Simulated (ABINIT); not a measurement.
Runs of ABINIT 10.8.3 (patched build) on CrB2. The structure is hexagonal, space group P6/mmm (No. 191). The conventional cell has a = 2.970 Å, b = 2.970 Å, c = 3.070 Å, α = 90.00°, β = 90.00°, γ = 120.00°. Around Cr (site symmetry 6/mmm) lie 12 B at 2.30 Å. Around B (site symmetry -6m2) lie 3 B at 1.71 Å. 

| level | potentials or basis | k mesh | mesh quality | gap on the mesh (eV) | pressure (GPa) | moment (μB) |
| --- | --- | --- | --- | --- | --- | --- |
| PBEsol | JTH PAW PBE v2.0 | 4 × 4 × 4 | coarse | none | -13.8 | 0.70 |
| PBEsol | JTH PAW PBE v2.0 | 8 × 8 × 7 | not flagged | none | -11.6 | 1.06 |
| LDA | JTH PAW LDA v2.0 | 6 × 6 × 5 | coarse | none | -16.3 | 1.23 |
| PBEsol | JTH PAW PBE v2.0 | 6 × 6 × 5 | coarse | none | (a) | (c) |
| LDA | JTH PAW LDA v2.0 | 4 × 4 × 4 | coarse | none | (b) | 0.35 |

Alike in all rows: task single point; spin collinear, ferromagnetic start; cell as given; cutoff (eV) 626; smearing fermi-dirac 0.05 eV.

Task: Estimate the missing entries.

Result: (a) -10.4; (b) -20.6; (c) 1.29.

Caveats: some runs use coarse meshes; the atomic spheres overlap; a cell with one magnetic atom can't hold antiferromagnetic order, which such compounds often take (some runs); the PAW data sets were made with another functional, which shifts forces and pressure a little (some runs); so large a pressure means that the cell lies far from this level's equilibrium, or that cutoff or potentials fall short (some runs).

A gap of «none» marks a metal or a gap under the smearing width.

Runs at the PBE level aren't shown here.

Wall times with 3 atoms in the input: LDA single point (2 runs), 17 to 25 s each; PBEsol single point (3 runs), 55 to 93 s each. They ran on one thread of Arm Neoverse V1. Launch command: `abinit run.abi > log 2>&1`. The times give a sense of scale, and aren't a controlled comparison. The hosts were shared, so the times are rough.
